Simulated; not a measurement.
ThTe: the effect of functional

ThTe:

```xyz
2
Lattice="3.8380 0.0000 0.0000 0.0000 3.8380 0.0000 0.0000 0.0000 3.8380" Properties=species:S:1:pos:R:3 pbc="T T T"
Th    1.9190    1.9190    1.9190
Te    0.0000    0.0000    0.0000
```

Alike in all runs:

```yaml
Program: an electronic-structure code
Task: band structure
Potentials_or_basis: built-in PAW
k_mesh: 7 × 7 × 7
Occupations: fermi-dirac, width 0.05 eV
Spin: no spin polarisation
```

```tsv
functional	cutoff	pressure (GPa)
LDA	420 eV (not typed: the program's choice for these potentials)	-4.0
PBEsol	420 eV (not typed: the program's choice for these potentials)	-2.5
RPBE	420 eV (not typed: the program's choice for these potentials)	2.7
revPBE	420 eV (not typed: the program's choice for these potentials)	2.3
BLYP	420 eV (not typed: the program's choice for these potentials)	?
r2SCAN	500 eV (not typed: the program's choice for these potentials)	1.9
```

Question: What does the run with functional BLYP give?

Answer: Pressure 7.1 GPa.

Caveats: the PAW data sets come from PBE, with cores solved anew for the run's functional, which leaves a small shift of forces and pressure; the magnetic or orbital state may not be the lowest (some runs).

Runs at the PBE level aren't shown here.

Wall time of the runs with 2 atoms in the input: PBEsol band structure, 1.7 s; BLYP band structure, 1.8 s; RPBE band structure, 1.8 s; LDA band structure, 2.2 s; revPBE band structure, 2.4 s; r2SCAN band structure, 3.7 s. They ran on 2 threads of Arm Neoverse V2. The times give a sense of scale, and aren't a controlled comparison. The hosts were shared with other jobs. The program was a development build.
